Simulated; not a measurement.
## ScAl₂: random displacements

Computed with DFT PBEsol, scalar-relativistic, plane waves, PAW. The runs took a 420 eV cutoff, a Γ-centred 12×12×12 mesh and Gaussian smearing (0.15 eV). No spin polarisation. Energies are free energies at this smearing, counted from the undisturbed cell; pressure is positive in compression.

The undisturbed cell (relaxed at this level; it needn't be the usual structure):

```
Sc Al
1.0
     0.00000    3.76340    3.76340
     3.76340    0.00000    3.76340
     3.76340    3.76340    0.00000
Sc Al
2 4
Direct
  0.50000 0.50000 0.50000
  0.75000 0.75000 0.75000
  0.12500 0.12500 0.12500
  0.62500 0.12500 0.12500
  0.12500 0.62500 0.12500
  0.12500 0.12500 0.62500
```

The atoms are displaced (Å, in the unstrained cell):

| atom | ux | uy | uz |
| --- | --- | --- | --- |
| Sc1 | -0.144 | -0.072 | 0.010 |
| Sc2 | -0.114 | 0.068 | 0.095 |
| Al3 | 0.020 | -0.188 | -0.407 |
| Al4 | -0.172 | 0.095 | 0.123 |
| Al5 | 0.250 | 0.018 | 0.083 |
| Al6 | 0.160 | 0.081 | 0.096 |

Strain (Voigt, engineering shear): (-0.0111, -0.0042, -0.0017, 0.0181, 0.0127, 0.0159).

What are the energy change, the stress and the forces?

ΔE = 555.3 meV/atom; stress (xx, yy, zz, yz, xz, xy; compression positive) (14.64, 12.35, 13.33, 3.05, 2.21, -2.39) GPa.
| atom | Fx (eV/Å) | Fy | Fz |
| --- | --- | --- | --- |
| Sc1 | 1.00 | 0.43 | 0.20 |
| Sc2 | 1.06 | -0.13 | -0.93 |
| Al3 | 3.79 | 4.52 | 6.93 |
| Al4 | 2.29 | -5.62 | -4.42 |
| Al5 | -5.48 | 1.93 | -2.79 |
| Al6 | -2.66 | -1.14 | 1.01 |

Cost: 1 run of about 3.4 core-minutes, on Arm Neoverse V1 (shared hosts).